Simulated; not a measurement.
Starting structure of a cell relaxation (symmetry kept):

```cif
data_structure
_symmetry_space_group_name_H-M 'I4/mmm'
_symmetry_Int_Tables_number 139
_cell_length_a 4.0750
_cell_length_b 4.0750
_cell_length_c 7.6660
_cell_angle_alpha 90.000
_cell_angle_beta 90.000
_cell_angle_gamma 90.000
_cell_volume 127.30
loop_
_atom_site_label
_atom_site_type_symbol
_atom_site_symmetry_multiplicity
_atom_site_Wyckoff_symbol
_atom_site_fract_x
_atom_site_fract_y
_atom_site_fract_z
_atom_site_occupancy
Rh1 Rh 4 d 0.00000 0.50000 0.25000 1
Rh2 Rh 2 b 0.50000 0.50000 0.00000 1
Pb1 Pb 2 a 0.00000 0.00000 0.00000 1
```

Method: DFT PBE, scalar-relativistic, plane waves, PAW.

Plane waves to 420 eV, a k mesh through Γ of 14×14×14 on the computed 4-atom cell and Gaussian smearing (0.10 eV); no spin polarisation.

Q: What does it relax to?

A: The volume rises by 0.29 Å³/atom to 16.21 Å³/atom, and the energy falls by 3.4 meV/atom. Final structure:
```xyz
4
Lattice="-2.0453 2.0453 3.8743 2.0453 -2.0453 3.8743 2.0453 2.0453 -3.8743" Properties=species:S:1:pos:R:3 pbc="T T T"
Rh    0.0000    2.0453    1.9372
Rh    2.0453    0.0000    1.9372
Rh    0.0000    0.0000    3.8743
Pb    0.0000    0.0000    0.0000
```

Spin–orbit coupling is left out, which can shift energies with elements as heavy as these.

Cost: 1 run of about 3.4 core-minutes, on Intel Xeon Platinum 8259CL (Skylake/Cascade Lake) (shared hosts).